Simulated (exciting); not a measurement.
# Ti3Nb (Pm-3m) in exciting: reference runs

Reference runs on Ti3Nb: the cell as given.

All numbers are computed with exciting sodium; they aren't measurements. Logs are shortened: lines on timing, memory, paths and dates and some standing lists are left out, and cuts for length are marked.

### Step 1. The structure

The structure is cubic, space group Pm-3m (No. 221). The conventional cell has a = 4.133 Å, b = 4.133 Å, c = 4.133 Å, α = 90.00°, β = 90.00°, γ = 90.00°. Around Nb (site symmetry m-3m) lie 12 Ti at 2.92 Å. Around Ti (site symmetry 4/mmm) lie 4 Nb at 2.92 Å and 8 Ti at 2.92 Å.

The cell comes from a database or a generator and needn't be the stable form of this composition.

### Step 2. Single point, PBEsol

input.xml

```xml
<input>
  <title>Ti3Nb</title>
  <structure speciespath="./" tshift="false">
    <crystal scale="1">
      <basevect>7.811056324490 0.000000000000 0.000000000000</basevect>
      <basevect>0.000000000000 7.811056324490 0.000000000000</basevect>
      <basevect>0.000000000000 0.000000000000 7.811056324490</basevect>
    </crystal>
    <species speciesfile="Nb.xml" rmt="2.3">
      <atom coord="0.000000000000 0.000000000000 0.000000000000"/>
    </species>
    <species speciesfile="Ti.xml" rmt="2">
      <atom coord="0.500000000000 0.500000000000 0.000000000000"/>
      <atom coord="0.500000000000 0.000000000000 0.500000000000"/>
      <atom coord="0.000000000000 0.500000000000 0.500000000000"/>
    </species>
  </structure>
  <groundstate do="fromscratch" ngridk="7 7 7" rgkmax="9" gmaxvr="14" lmaxapw="10" lmaxmat="10" lmaxvr="8" xctype="GGA_PBE_SOL" stype="Fermi Dirac" swidth="0.00183747" nempty="30" ValenceRelativity="iora*" epsengy="1e-05" epspot="1e-05" maxscl="60" tforce="true" outputlevel="normal"/>
</input>
```

Potentials or basis: all-electron LAPW+lo, shipped species files, valence relativity iora*.

On the command line:

```console
OMP_NUM_THREADS=1 exciting_smp
```

INFO.OUT:

```text
================================================================================
EXCITING SODIUM started
[... 10 lines left out ...]

 Lattice vectors (cartesian) :
      7.8110563245      0.0000000000      0.0000000000
      0.0000000000      7.8110563245      0.0000000000
      0.0000000000      0.0000000000      7.8110563245

 Reciprocal lattice vectors (cartesian) :
      0.8043963641      0.0000000000      0.0000000000
      0.0000000000      0.8043963641      0.0000000000
      0.0000000000      0.0000000000      0.8043963641

 Unit cell volume                           :     476.5728621675
 Brillouin zone volume                      :       0.5204874913

 Species :    1 (Nb)
     parameters loaded from                 :    Nb.xml
     name                                   :    niobium
     nuclear charge                         :     -41.00000000
     electronic charge                      :      41.00000000
     atomic mass                            :  169357.97030000
     muffin-tin radius                      :       2.30000000
     # of radial points in muffin-tin       :     400

     atomic positions (lattice) :
       1 :   0.00000000  0.00000000  0.00000000

 Species :    2 (Ti)
     parameters loaded from                 :    Ti.xml
     name                                   :    titanium
     nuclear charge                         :     -22.00000000
     electronic charge                      :      22.00000000
     atomic mass                            :   87256.20311000
     muffin-tin radius                      :       2.00000000
     # of radial points in muffin-tin       :     350

     atomic positions (lattice) :
       1 :   0.50000000  0.50000000  0.00000000
       2 :   0.50000000  0.00000000  0.50000000
       3 :   0.00000000  0.50000000  0.50000000

 Total number of atoms per unit cell        :       4

 Spin treatment                             :    spin-unpolarised

 Number of Bravais lattice symmetries       :      48
 Number of crystal symmetries               :      48

 k-point grid                               :       7    7    7
 Total number of k-points                   :      20
 k-point set is reduced with crystal symmetries

 R^MT_min * |G+k|_max (rgkmax)              :       9.00000000
 Species with R^MT_min                      :       2 (Ti)
 Maximum |G+k| for APW functions            :       4.50000000
 Maximum |G| for potential and density      :      14.00000000

 G-vector grid sizes                        :      36    36    36
 Total number of G-vectors                  :   22119

 Maximum angular momentum used for
     APW functions                          :      10
     computing H and O matrix elements      :      10
     potential and density                  :       8
     inner part of muffin-tin               :       2

 Total nuclear charge                       :    -107.00000000
 Total electronic charge                    :     107.00000000
 Total core charge                          :      58.00000000
 Total valence charge                       :      49.00000000

 Number of empty states                     :      30
 Total number of valence states             :      55

 Maximum Hamiltonian size                   :     794
 Maximum number of plane-waves              :     742
 Total number of local-orbitals             :      52

 Exchange-correlation type                  :      22
     PBEsol, Phys. Rev. Lett. 100, 136406 (2008)
     Generalised gradient approximation (GGA)

 Smearing scheme                            :    Fermi-Dirac
 Smearing width                             :       0.00183747

 Using multisecant Broyden potential mixing
[... 16 lines left out ...]
+ SCF iteration number :    1                                                  +
++++++++++++++++++++++++++++++++++++++++++++++++++++++++++++++++++++++++++++++++
 Total energy                               :     -6357.87122904
 _______________________________________________________________
 Fermi energy                               :         0.37185276
 Kinetic energy                             :      6546.27798179
 Coulomb energy                             :    -12664.06303626
 Exchange energy                            :      -234.39690496
 Correlation energy                         :        -5.68926962

 DOS at Fermi energy (states/Ha/cell)       :       169.86428252

 Electron charges :
     core                                   :        58.00000000
     core leakage                           :         0.00000981
     valence                                :        49.00000000
     interstitial                           :        10.72740923
     charge in muffin-tin spheres :
                  atom     1    Nb          :        37.55243700
                  atom     2    Ti          :        19.57338459
                  atom     3    Ti          :        19.57338459
                  atom     4    Ti          :        19.57338459
     total charge in muffin-tins            :        96.27259077
     total charge                           :       107.00000000

++++++++++++++++++++++++++++++++++++++++++++++++++++++++++++++++++++++++++++++++
+ SCF iteration number :    2                                                  +
++++++++++++++++++++++++++++++++++++++++++++++++++++++++++++++++++++++++++++++++
 Total energy                               :     -6375.24211121
 _______________________________________________________________
 Fermi energy                               :         0.37305685
 Kinetic energy                             :      6533.45086091
 Coulomb energy                             :    -12668.41693631
 Exchange energy                            :      -234.58384951
 Correlation energy                         :        -5.69218631
[... 435 lines left out ...]
 DOS at Fermi energy (states/Ha/cell)       :       176.16076932

 Electron charges :
     core                                   :        58.00000000
     core leakage                           :         0.00000922
     valence                                :        49.00000000
     interstitial                           :        10.09929728
     charge in muffin-tin spheres :
                  atom     1    Nb          :        38.39083472
                  atom     2    Ti          :        19.50328933
                  atom     3    Ti          :        19.50328933
                  atom     4    Ti          :        19.50328933
     total charge in muffin-tins            :        96.90070272
     total charge                           :       107.00000000

 RMS change in effective potential (target) :  0.123666E-07  ( 0.100000E-04)
 Absolute change in total energy   (target) :  0.526470E-07  ( 0.100000E-04)
 Charge distance                   (target) :  0.219501E-08  ( 0.100000E-04)
 Abs. change in max-nonIBS-force   (target) :   0.00000      ( 0.500000E-04)

++++++++++++++++++++++++++++++++++++++++++++++++++++++++++++++++++++++++++++++++
| Convergency criteria checked for the last 2 iterations                       +
| Convergence targets achieved. Performing final SCF iteration                 +
++++++++++++++++++++++++++++++++++++++++++++++++++++++++++++++++++++++++++++++++
 Total energy                               :     -6376.98476884
 _______________________________________________________________
 Fermi energy                               :         0.36834683
 Kinetic energy                             :      6533.94153064
 Coulomb energy                             :    -12670.35118688
 Exchange energy                            :      -234.88288982
 Correlation energy                         :        -5.69222277

 DOS at Fermi energy (states/Ha/cell)       :       176.16073349

 Electron charges :
     core                                   :        58.00000000
     core leakage                           :         0.00000922
     valence                                :        49.00000000
     interstitial                           :        10.09929760
     charge in muffin-tin spheres :
                  atom     1    Nb          :        38.39083473
                  atom     2    Ti          :        19.50328922
                  atom     3    Ti          :        19.50328922
                  atom     4    Ti          :        19.50328922
     total charge in muffin-tins            :        96.90070240
     total charge                           :       107.00000000

++++++++++++++++++++++++++++++++++++++++++++++++++++++++++++++++++++++++++++++++
+ Self-consistent loop stopped                                                 +
++++++++++++++++++++++++++++++++++++++++++++++++++++++++++++++++++++++++++++++++
 STATE.OUT is written

--------------------------------------------------------------------------------
- Writing atomic positions and forces                                          -
--------------------------------------------------------------------------------

 Atomic positions (lattice) :
 atom     1  Nb  :     0.00000000    0.00000000    0.00000000
 atom     2  Ti  :     0.50000000    0.50000000    0.00000000
 atom     3  Ti  :     0.50000000    0.00000000    0.50000000
 atom     4  Ti  :     0.00000000    0.50000000    0.50000000

 Total atomic forces including IBS (cartesian) :
 atom     1  Nb  :    -0.00000000    0.00000000    0.00000000
 atom     2  Ti  :    -0.00000000    0.00000000    0.00000000
 atom     3  Ti  :     0.00000000   -0.00000000    0.00000000
 atom     4  Ti  :     0.00000000   -0.00000000    0.00000000

 Atomic force components including IBS (cartesian) :
 atom     1  Nb  :     0.00000000   -0.00000000    0.00000000   HF force
                 :     0.00000000    0.00000000    0.00000000   core correction
                 :     0.00000000    0.00000000    0.00000000   IBS correction
 atom     2  Ti  :    -0.00000000    0.00000000    0.00000000   HF force
                 :    -0.00000000    0.00000000    0.00000000   core correction
                 :    -0.00000000   -0.00000000    0.00000000   IBS correction
 atom     3  Ti  :    -0.00000000   -0.00000000    0.00000000   HF force
                 :     0.00000000    0.00000000    0.00000000   core correction
                 :    -0.00000000    0.00000000    0.00000000   IBS correction
 atom     4  Ti  :     0.00000000    0.00000000    0.00000000   HF force
                 :     0.00000000    0.00000000    0.00000000   core correction
                 :     0.00000000    0.00000000    0.00000000   IBS correction

********************************************************************************
* Groundstate module stopped                                                   *
********************************************************************************

--------------------------------------------------------------------------------
- CAUTION! Warnings have been written in file WARNING.OUT !                    -
--------------------------------------------------------------------------------
================================================================================
| EXCITING SODIUM stopped                                                      =
================================================================================
```

Wall time 3.8 min (1 thread of AMD EPYC 9R45 (Zen 5), shared host); peak memory 0.22 GiB.

What came out:

```yaml
Free_energy: -173526.6498 eV
Band_gap_on_the_k_mesh: none (metal or under the smearing width)
All_electrons_inside_the_program's_atomic_spheres: Nb 38.39; Ti 19.50 (radii Nb 2.3, Ti 2.0 bohr)
```

Caveat: the log's total energy holds no entropy term; the free energy is that total less TS from the occupations.
